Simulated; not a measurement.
**Quadrupolar parameters in V₂O₃ under strain**

The cell is a structure deposited in the COD, relaxed with PBE at fixed cell and then changed (z compressed by 1 %, ions relaxed).

```cif
data_structure
_symmetry_space_group_name_H-M 'P 1'
_symmetry_Int_Tables_number 1
_cell_length_a 4.9788
_cell_length_b 4.9788
_cell_length_c 5.5043
_cell_angle_alpha 118.295
_cell_angle_beta 118.295
_cell_angle_gamma 60.318
_cell_volume 99.14
loop_
_atom_site_label
_atom_site_type_symbol
_atom_site_fract_x
_atom_site_fract_y
_atom_site_fract_z
_atom_site_occupancy
V1 V 0.16116 0.65785 0.97402 1
V2 V 0.34215 0.83884 0.52598 1
V3 V 0.83884 0.34215 0.02598 1
V4 V 0.65785 0.16116 0.47402 1
O5 O 0.92495 0.75201 0.24709 1
O6 O 0.24799 0.07505 0.25291 1
O7 O 0.07505 0.24799 0.75291 1
O8 O 0.75201 0.92495 0.74709 1
O9 O 0.42715 0.57285 0.75000 1
O10 O 0.57285 0.42715 0.25000 1
```

Atom numbers follow the list; atoms alike are taken as one site, whose name carries the number of the first.

All values are calculated (DFT, PBE, plane waves and PAW, scalar-relativistic, collinear spin, 420 eV cutoff, Γ-centred 9×9×8 k-points, Fermi–Dirac smearing 0.05 eV), not measured. Start moments as typed (μB): 2 on each V, none on the rest.

Conventions: |V_zz| ≥ |V_yy| ≥ |V_xx|, η = (V_xx − V_yy)/V_zz, C_Q = eQV_zz/h.

⁵¹V: I = 7/2, Q = -52.00 mb; 17O: I = 5/2, Q = -25.58 mb. Q values from Pyykkö, Mol. Phys. 116, 1328 (2018).

```csv
site,atoms (order as listed),first shell,"V_xx, V_yy, V_zz (10²¹ V/m²)",η,C_Q (MHz)
V,"1, 2, 3, 4",6 O at 1.96–2.08 Å,"0.22, 1.45, -1.67",0.74,2.10
O5,"5, 6, 7, 8",4 V at 1.96–2.08 Å,"1.37, 2.31, -3.68",0.26,2.27
O9,"9, 10",4 V at 1.99–2.05 Å,"2.04, 2.15, -4.19",0.03,2.59
```

With no gap above 0.1 eV, as in a metal, the gradients converge slowly in k; expect changes of a tenth or more on a denser mesh. Semilocal functionals can leave a metal where correlation in the d or f shell opens a gap in the real compound, and that would change the values at and beside V. Measured V2O3 orders antiferromagnetically, but in this run all moments are parallel, as the start or the cell imposes: fields and spin densities carried over to other atoms belong to this order alone, and gaps, moments and gradients can differ too.

The relaxation (3 steps) took 65 s of wall time (4.2 min of CPU time) and 2 GiB at its peak, on 4 threads of Intel Xeon Platinum 8488C (Sapphire Rapids) (x86_64; 16 cores open to the job, memory cap 8.0 GiB, no GPU), a shared host with a load of 0.3 a core.
